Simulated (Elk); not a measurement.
## ZrB: equation of state with PBEsol

Crystal: ZrB.

```
Zr B
1.0
     0.00000    2.32500    2.32500
     2.32500    0.00000    2.32500
     2.32500    2.32500    0.00000
Zr B
1 1
Cartesian
  0.0000 0.0000 0.0000
  2.3250 2.3250 2.3250
```

```json
{
  "Program": "Elk 11.2.3 (patched build)",
  "Task": "equation of state",
  "Functional": "PBEsol",
  "Potentials or basis": "APW+lo converged",
  "rgkmax": "10",
  "k mesh": "10 × 10 × 10",
  "Occupations": "fermi-dirac, width 0.05 eV",
  "Spin": "no spin polarisation"
}
```

* Equilibrium volume: 14.35 Å³/atom (rough: see the caveat)
* Bulk modulus: 172 GPa (rough)

Energy against volume, from the lowest point:
```tsv
volume (Å³/atom)	energy (meV/atom)
11.814	282.26
12.065	212.27
12.317	152.50
12.568	102.15
12.819	60.42
13.071	26.59
13.322	0.00
```

All runs of the series together: 4.4 min on 2 threads of Arm Neoverse V2, on a shared host.

Caveat: the minimum lies near or beyond the end of the volumes run.
